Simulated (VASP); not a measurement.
Crystal: MgCu4Sn.

```xyz
6
Lattice="0.0000 3.5210 3.5210 3.5210 0.0000 3.5210 3.5210 3.5210 0.0000" Properties=species:S:1:pos:R:3 pbc="T T T"
Sn    0.0000    0.0000    0.0000
Cu    2.6407    4.4013    4.4013
Cu    2.6407    2.6407    2.6407
Cu    4.4013    4.4013    2.6407
Cu    4.4013    2.6407    4.4013
Mg    5.2815    5.2815    5.2815
```

```yaml
Program: VASP 6.6.1
Task: single point
Functional: PBE
Potentials_or_basis: VASP PAW PBE potentials, release 64 (Sn_d, Cu, Mg)
Cutoff: 520 eV
k_mesh: 7 × 7 × 7
Occupations: fermi-dirac, width 0.05 eV
Spin: no spin polarisation
```

On this cell: pressure 2.1 GPa; largest force zero by symmetry; band gap on the k mesh none (metal or under the smearing width).

The same run follows on a disturbed copy (atoms moved at random, drawn with an rms of 0.05 Å):

```xyz
6
Lattice="0.0000 3.5210 3.5210 3.5210 0.0000 3.5210 3.5210 3.5210 0.0000" Properties=species:S:1:pos:R:3 pbc="T T T"
Sn   -0.0152   -0.0269   -0.0330
Cu    2.6141    4.4128    4.4342
Cu    2.6106    2.6820    2.6646
Cu    4.4037    4.4155    2.6765
Cu    4.4336    2.6240    4.4401
Mg    5.3723    5.3016    5.2957
```

Q: What changes?

A: The energy (extrapolated to zero smearing) moves by +10.8 meV/atom; pressure 2.5 GPa; largest force 0.781 eV/Å; band gap on the k mesh none (metal or under the smearing width).

Forces on the atoms (eV/Å):
```
Sn   0.172  0.251  0.304
Cu   0.410 -0.264 -0.150
Cu   0.405  0.000  0.192
Cu  -0.135 -0.274  0.200
Cu  -0.483  0.391 -0.474
Mg  -0.369 -0.104 -0.072
```

Stress tensor (GPa, compression positive):
```
2.40 0.11 0.26
0.11 2.50 0.50
0.26 0.50 2.48
```

Caveats: the cell's inner coordinates are idealised or old, which leaves forces on the atoms.

Of two timed runs behind this (PBE single point; inputs of 6 atoms), the shorter needed 78 s of wall time and the longer 9.8 min, on one MPI rank of Intel Xeon Platinum 8559C (Emerald Rapids). Launch command: `mpirun -np 1 vasp_std > vasp.out`. The hosts were shared, so the times are rough.
